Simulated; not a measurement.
## Varying the input for BaGe

The reference input for the program (plane-wave DFT with PAW):

```yaml
crystal:
  lattice:
    - [2.5285, -5.971, 0.0]
    - [2.5285, 5.971, 0.0]
    - [0.0, 0.0, 4.299]
  atoms:
    - { symbol: Ba, position: [0.86, 0.14, 0.75] }
    - { symbol: Ba, position: [0.14, 0.86, 0.25] }
    - { symbol: Ge, position: [0.564, 0.436, 0.75] }
    - { symbol: Ge, position: [0.436, 0.564, 0.25] }
basis:
  ecutwfc: 420
kpoints:
  mp_grid: { grid: [4, 4, 4] }
hamiltonian:
  xc: pbe
scf:
  occupations: { method: gaussian, width: 0.1 }
output:
  forces: true
  stress: true
  eigenvalues: true
```

Command:

```bash
dft run input.yaml --threads 1 --pin off --max-ram 1331MiB --backend cpu --events-out ev --progress --plain --runs-dir out
```

The run converges in 8 SCF iterations on 21 irreducible k-points: pressure 1.04 GPa, largest force 0.173 eV/Å, no gap.

The inputs are trials, many of them unsound on purpose. Their numbers show the effect of the settings and aren't properties of the material. Each trial's input is given as a difference from the reference's; energies are extrapolated to zero smearing where there is one, and pressure is positive in compression.

Trial 1:

```diff
 crystal:
   atoms:
-    - { symbol: Ba, position: [0.86, 0.14, 0.75] }
-    - { symbol: Ba, position: [0.14, 0.86, 0.25] }
-    - { symbol: Ge, position: [0.564, 0.436, 0.75] }
-    - { symbol: Ge, position: [0.436, 0.564, 0.25] }
+    - { symbol: Ba, position: [1.593, 0.956, 0.841] }
+    - { symbol: Ba, position: [0.873, 1.676, 0.341] }
+    - { symbol: Ge, position: [1.297, 1.252, 0.841] }
+    - { symbol: Ge, position: [1.169, 1.38, 0.341] }
 scf:
+  n_extra_bands: 1
+  max_iterations: 100
+  max_iter: 84
```

The program refuses the input:

```text
Error: YAML parse error: error: line 20 column 3: unknown field `max_iterations`, expected one of max_iter, algorithm, n_extra_bands, self_checks, convergence, lower_state_search, omitted_lower_state_checks, lower_solution_reach, mixing, occupations, eigensolver, initial_density, exx
```

Next try, without the unknown key:

```diff
 scf:
-  max_iterations: 100
```

The run converges in 8 SCF iterations on 21 irreducible k-points: the reference's energy to 0.01 meV per atom, pressure 1.04 GPa, largest force 0.173 eV/Å, no gap.

Trial 2:

```diff
 basis:
-  ecutwfc: 420
+  ecutwfc: "0.4 keV"
 scf:
+  max_iter: 99
+relax:
+  adjacent_minimum: "off"
+  f_tol: 0.01
+  max_steps: 10
+  cell: { p_target: -3 }
```

The program refuses the input:

```text
Error: YAML parse error: error: line 12 column 12: unknown unit factor `keV`
```

Trial 3:

```diff
 kpoints:
-  mp_grid: { grid: [4, 4, 4] }
+  mp_grid: { grid: [2, 2, 2] }
```

The run converges in 7 SCF iterations on 6 irreducible k-points: energy 90.0 meV per atom below the reference, pressure -0.03 GPa, largest force 0.631 eV/Å, gap on the sampled k-points 0.39 eV (the reference is a metal, so it comes from the sampling or the changed settings).

Trial 4:

```diff
 kpoints:
-  mp_grid: { grid: [4, 4, 4] }
+  mp_grid: { grid: [1, 1, 1], shift: [0.5, 0.5, 0.5] }
 hamiltonian:
-  xc: pbe
+  xc: lda
+  dispersion: d4
 scf:
+  mixing: { algorithm: msr1 }
+  initial_density: { chi_scale: 0, normalization: atom }
+  max_iter: 75
```

The run converges in 8 SCF iterations on 1 irreducible k-point: pressure -7.15 GPa, largest force 2.484 eV/Å, gap on the sampled k-points 1.85 eV (the reference is a metal, so it comes from the sampling or the changed settings). It warns that the dispersion damping is borrowed from another functional.

Trial 5:

```diff
 crystal:
+  symmetry: { detect: true }
-basis:
-  ecutwfc: 420
+basis: {}
 kpoints:
-  mp_grid: { grid: [4, 4, 4] }
+  mp_grid: { grid: [1, 1, 1] }
 scf:
+  mixing: { algorithm: broyden, beta: 0.7, q_tf: 1.1 }
+  initial_density: { chi_scale: 0, normalization: atom }
+  max_iter: 74
```

The run converges in 9 SCF iterations on 1 irreducible k-point: energy 702 meV per atom above the reference, pressure 2.40 GPa, largest force 4.047 eV/Å, gap on the sampled k-points 1.30 eV (the reference is a metal, so it comes from the sampling or the changed settings).

Trial 6 (volume scaled):

```diff
 crystal:
   lattice:
-    - [2.5285, -5.971, 0.0]
-    - [2.5285, 5.971, 0.0]
-    - [0.0, 0.0, 4.299]
+    - [2.5242787901, -5.961031701, 0.0]
+    - [2.5242787901, 5.961031701, 0.0]
+    - [0.0, 0.0, 4.2918230251]
 kpoints:
-  mp_grid: { grid: [4, 4, 4] }
+  mp_grid: { grid: [2, 2, 2] }
 scf:
-  occupations: { method: gaussian, width: 0.1 }
+  occupations: { method: cold, width: 0.017 }
```

The run converges in 7 SCF iterations on 6 irreducible k-points: energy 90.0 meV per atom below the reference, pressure 0.14 GPa, largest force 0.623 eV/Å, gap on the sampled k-points 0.39 eV (the reference is a metal, so it comes from the sampling or the changed settings).

Trial 7:

```diff
 basis:
-  ecutwfc: 420
+  ecutwfc: "24 Ry"
```

The run converges in 8 SCF iterations on 21 irreducible k-points: energy 17.6 meV per atom above the reference, pressure 1.05 GPa, largest force 0.173 eV/Å, no gap. It warns that the cutoff lies under the recommended one, 420 eV for these potentials.

Trial 8:

```diff
 basis:
-  ecutwfc: 420
+  ecutwfc: "22 Ry"
 scf:
+  max_iter: 3
+  convergence: { accept_max_iter: true }
```

It warns that the printed bands weren't solved further after the SCF; that the cutoff lies under the recommended one, 420 eV for these potentials. The run stops unconverged after 3 SCF iterations (the limit was accepted, so it prints numbers of an unconverged density).

Next try, with these keys changed back:

```diff
 scf:
-  max_iter: 3
-  convergence: { accept_max_iter: true }
+  max_iter: 74
```

The run converges in 8 SCF iterations on 21 irreducible k-points: energy 73.2 meV per atom above the reference, pressure 1.12 GPa, largest force 0.168 eV/Å, no gap. It warns that the cutoff lies under the recommended one, 420 eV for these potentials.

Trial 9:

```diff
-basis:
-  ecutwfc: 420
+basis: {}
 kpoints:
-  mp_grid: { grid: [4, 4, 4] }
+  mp_grid: { kspacing: 0.67 }
 hamiltonian:
+  dispersion: d3bj
 scf:
+  mixing: { algorithm: broyden }
+  initial_density: { chi_scale: 0, normalization: atom }
+  convergence: { dr2_threshold: "1e-10 eV" }
+  max_iter: 60
```

The run converges in 12 SCF iterations on 8 irreducible k-points: pressure -0.58 GPa, largest force 0.178 eV/Å, gap on the sampled k-points 0.41 eV (the reference is a metal, so it comes from the sampling or the changed settings).

Trial 10:

```diff
 basis:
-  ecutwfc: 420
+  ecutwfc: 260
 kpoints:
-  mp_grid: { grid: [4, 4, 4] }
+  mp_grid: { kspacing: 0.55 }
 hamiltonian:
-  xc: pbe
+  xc: revpbe
```

The run converges in 7 SCF iterations on 8 irreducible k-points: pressure 1.72 GPa, largest force 0.192 eV/Å, gap on the sampled k-points 0.46 eV (the reference is a metal, so it comes from the sampling or the changed settings). It warns that the cutoff lies under the recommended one, 420 eV for these potentials. Forces of revPBE on these PAW sets can be off by 10 %.

Time and hardware: 11 of the runs behind this (inputs of 4 atoms; 1 unconverged or failed) lasted 4.3 to 20 s of wall time each (median 9.7 s), on one thread (processor not recorded). Of these: LDA+D4 single point, 4.3 s; revPBE single point, 4.6 s; PBE single point (7 runs), 5.4 to 20 s each; PBE+D3(BJ) single point, 17 s. This isn't a like-for-like benchmark. The program was a development build.
